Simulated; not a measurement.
**InGaAs2: generalised stacking fault**

Level of theory: DFT PBEsol, scalar-relativistic, plane waves, PAW. Cutoff 420 eV, Γ-centred 11×11×4 k-points, Gaussian smearing of 0.15 eV. No spin polarisation. Energies are free energies at this smearing, counted from the undisturbed cell; pressure is positive in compression.

The undisturbed cell (as given, not relaxed at this level; it stands at -2.7 GPa, and it needn't be the usual structure):

```yaml
crystal:
  lattice:
    - [-4.22500, 0.00000, 0.00000]
    - [0.00000, -4.22500, 0.00000]
    - [0.00000, 0.00000, 11.92430]
  atoms:
    - { symbol: In, position: [0.00000, 0.00000, 0.93290] }
    - { symbol: In, position: [0.00000, 0.00000, 0.43290] }
    - { symbol: Ga, position: [0.50000, 0.50000, 0.68290] }
    - { symbol: Ga, position: [0.50000, 0.50000, 0.18290] }
    - { symbol: As, position: [0.50000, 0.00000, 0.06714] }
    - { symbol: As, position: [0.50000, 0.00000, 0.56714] }
    - { symbol: As, position: [0.00000, 0.50000, 0.79866] }
    - { symbol: As, position: [0.00000, 0.50000, 0.29866] }
```

The cut lies on the cell's a–b face, a (0 0 1) plane (indices in the standard cell, whose axes needn't be the Cartesian ones shown) of area 17.85 Å², between layers 1.60 Å apart. Vector c is tilted by f times 0·a + 1·b (length 4.225 Å) with the atoms' Cartesian places fixed: one unrelaxed fault a cell. The cell is metallic on the mesh throughout.

| f | γ (mJ/m²) | shear traction, the slope of γ along the slip (GPa) |
| --- | --- | --- |
| 0.0000 | 0 | 0.0 |
| 0.1000 | 86 | 4.2 |
| 0.2000 | 363 | 9.0 |
| 0.3000 | ? | ? |
| 0.4000 | 1294 | 8.5 |
| 0.5000 | 1480 | 0.0 |

By symmetry 0.6000 repeats 0.4000, 0.8000 repeats 0.2000, 0.7000 repeats 0.3000, 0.9000 repeats 0.1000 in energy, with the opposite slope along the path.

(1) Give the withheld values.

## Answers

(1) γ (mJ/m²) at f = 0.3000: 825; shear traction, the slope of γ along the slip (GPa) at f = 0.3000: 12.3.

Cost: 6 runs of about 20 core-minutes in all, on Arm Neoverse V1 (shared hosts).